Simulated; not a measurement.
Input and command of a calculation (plane waves; scalar-relativistic PAW potentials unless the input names others):

```yaml
crystal:
  lattice:
    - [3.9037405674, 0.0, 0.0]
    - [0.0, 3.8222061134, 0.0]
    - [0.0, 0.0, 3.8222061134]
  atoms:
    - { symbol: W, position: [0.0, 0.0, 0.0] }
    - { symbol: O, position: [0.0, 0.0, 0.5] }
    - { symbol: O, position: [0.0, 0.5, 0.0] }
    - { symbol: O, position: [0.5, 0.0, 0.0] }
basis:
  ecutwfc: 420
kpoints:
  mp_grid: { grid: [8, 8, 8] }
hamiltonian:
  xc: pbe
  hubbard: { sites: [{ species: W, l: d, u_eff: 6.2 }] }
scf:
  occupations: { method: methfessel_paxton, width: 0.2 }
  algorithm: direct_min
output:
  forces: true
  eigenvalues: true
  stress: true
```

```bash
dft run input.yaml --threads 1 --pin off --max-ram 2560MiB --backend cpu --events-out ev --progress --plain --runs-dir out
```

Abridged log:
```
W: projections on atomic orbitals take those of the free atom [Kr 4d10 4f14] 5s2 5p6 5d4 6s2, of charge +0.00 (hamiltonian.pseudopotentials.projection_atoms); the dataset's partial waves leave at most 6.5e-5 of an orbital's norm unspanned inside its sphere
O: projections on atomic orbitals take those of the free atom [He] 2s2 2p4, of charge +0.00 (hamiltonian.pseudopotentials.projection_atoms); the dataset's partial waves leave at most 1.9e-8 of an orbital's norm unspanned inside its sphere
Pseudopotentials: kind: paw
Pseudopotential: W, paw, valence charge 14, recommended cutoff 420 eV (normal)
Pseudopotential: O, paw, valence charge 6, recommended cutoff 420 eV (normal)
Functional definition: PBE
davidson cushion auto → off (block headroom 4 ≥ Hubbard manifold empty extent 3; pin scf.eigensolver.cushion to override)
Crystal: 4 atoms, lattice volume = 57.031 Å³
Basis set: ecut = 420 eV, 1101 PW (Γ), exchange–correlation on 54×54×54 points (8 copies of the dense FFT grid, shifted against one another)
Bands: 20, of which v1, the nominal top of the filled ones, is band 16 counted from 1 (15 counted from 0)
Symmetry: 16 space group operations
Space group: P4/mmm (ITA 123), of the structure as read, at distance tolerance 3.8e-5 Å
k-points: 75 of 512
Initial density: superposition of atomic densities (chi_scale 0.1, normalization cell, long waves of neutral atoms under a Hubbard term (reshape's long-wave potential 0.00 eV rms, cloud 2.28 Å wide))
Initial wavefunctions: pseudopotential atomic-orbital guess
Functional: x = pbe(κ = 0.804, μ = 0.21951497), c = pbe(β = 0.06672455)
SCF iter   1: F=—  HF=-12083.747817 eV  |F-HF|=—  |Δ(HF+E_count)|=         —  Δρ=1.41e-1  dr2=1.19e1  ethr=3.75e-2  ⟨swp⟩=2.0  Hψ=7283  notcnv=0
SCF iter   2: F=—  HF=-12081.563432 eV  |F-HF|=—  |Δ(HF+E_count)|=    2.18e0  Δρ=6.27e-2  dr2=1.50e0  ethr=3.73e-2  ⟨swp⟩=3.3  Hψ=4048  notcnv=0  defer=8
SCF iter   3: F=—  HF=-12081.161055 eV  |F-HF|=—  |Δ(HF+E_count)|=   4.02e-1  Δρ=1.38e-2  dr2=1.28e-1  ethr=3.99e-4  ⟨swp⟩=2.1  Hψ=6586  notcnv=0  defer=5
SCF iter   4: F=—  HF=-12081.123347 eV  |F-HF|=—  |Δ(HF+E_count)|=   3.77e-2  Δρ=1.15e-3  dr2=5.69e-4  ethr=3.99e-4  ⟨swp⟩=2.1  Hψ=2790  notcnv=0  defer=5
SCF iter   5: F=—  HF=-12081.123364 eV  |F-HF|=—  |Δ(HF+E_count)|=   1.75e-5  Δρ=3.13e-4  dr2=3.14e-5  ethr=1.78e-6  ⟨swp⟩=3.1  Hψ=3481  notcnv=0  defer=2
SCF iter   6: F=—  HF=-12081.123361 eV  |F-HF|=—  |Δ(HF+E_count)|=   3.53e-6  Δρ=6.90e-5  dr2=2.78e-6  ethr=9.82e-8  ⟨swp⟩=3.5  Hψ=3363  notcnv=0  defer=2
SCF iter   7: F=—  HF=-12081.123360 eV  |F-HF|=—  |Δ(HF+E_count)|=   1.10e-6  Δρ=1.93e-6  dr2=1.58e-9  ethr=8.69e-9  ⟨swp⟩=2.2  Hψ=2732  notcnv=0  defer=1
Mixer restart at iter 7: flushing history
iteration 8: the input's own smearing fills from here on; a Gaussian of 0.2 eV has filled iterations ahead of it
SCF iter   8: F=—  HF=-12081.123353 eV  |F-HF|=—  |Δ(HF+E_count)|=         —  Δρ=6.88e-6  dr2=3.18e-8  ethr=4.95e-12  ⟨swp⟩=4.6  Hψ=5051  notcnv=0
SCF iter   9: F=-12081.123353 eV  HF=-12081.123353 eV  |F-HF|=1.58e-9  |Δ(HF+E_count)|=   4.58e-9  S|Δr|=    0.00e0  Δρ=3.10e-6  dr2=2.71e-9  ethr=4.95e-12  ⟨swp⟩=4.3  Hψ=4585  notcnv=0
SCF 1 converged in 9 iterations: F = -12081.123353 eV  dr2 = 2.71e-9
  Residual-converged pass: ⟨swp⟩=1.4  Hψ=1541  notcnv=0  max |occ|·‖R‖ = 6.7e-6 eV (tolerance 6.7e-6 eV) dr2=2.71e-9  dr2_onsite=8.26e-10  max |Δocc| = 2.2e-15
SCF converged after 9 iterations
Stability not checked: this state was not tested for a lower state beside it, because cold or Methfessel-Paxton smearing, or corrected tetrahedra, fill the levels in a way that the test cannot read (fill_not_monotonic; see scf.lower_state_search)
Free energy (F): -12081.123353 eV
Harris-Foulkes:  -12081.123353 eV  (|F-HF|=1.58e-9)
Internal energy: -12081.123440 eV  (E = F + TS)
E sigma→0 (E₀):  -12081.123374 eV
Entropy (-TS):   0.000087 eV (0.022 meV/atom)
Fermi energy:    6.396594 eV
Step filling:    the computed levels leave a gap of 0.9865 eV = 4.9 smearing widths at the electron count; against every level under it full and every level over it empty, smearing changes F+E_penalty+E_count by +6.17e-3 meV and its σ→0 estimate by -0.016 meV
--- Forces (eV/Å), atoms counted from 1 ---
  atom   1  W      0.00000000     0.00000000     0.00000000
  atom   2  O      0.00000000     0.00000000     0.00000000
  atom   3  O      0.00000000     0.00000000     0.00000000
  atom   4  O      0.00000000     0.00000000     0.00000000
--- Stress (GPa, compression-positive) ---
      -10.983809       0.000000       0.000000
        0.000000       0.001169       0.000000
        0.000000       0.000000       0.001169
  P = ⅓ Tr σ = -3.6605 GPa (-36.605 kbar)
Occupation matrices written to <dir>
```

Apart from outputs, empty bands and the relaxation, which only the reference makes, the input differs from a reference run on usual settings in scf.algorithm: not typed → "direct_min"; scf.occupations.method: "gaussian" → "methfessel_paxton"; scf.occupations.width: 0.02 → 0.2. The reference, at the same geometry, ended its own course with pressure -3.66 GPa, largest force 0.000 eV/Å, gap on the mesh 0.99 eV. This run converged in 9 SCF iterations with an energy at zero smearing within 0.01 meV/atom of the reference's, pressure -3.66 GPa, largest force 0.000 eV/Å, gap on the mesh 0.99 eV. Its smearing width is looser than usual, yet energy, pressure and forces hardly moved.

The run took 14 s on 1 thread of Intel(R) Xeon(R) 6975P-C (Granite Rapids), on a shared host, peak memory 0.53 GiB.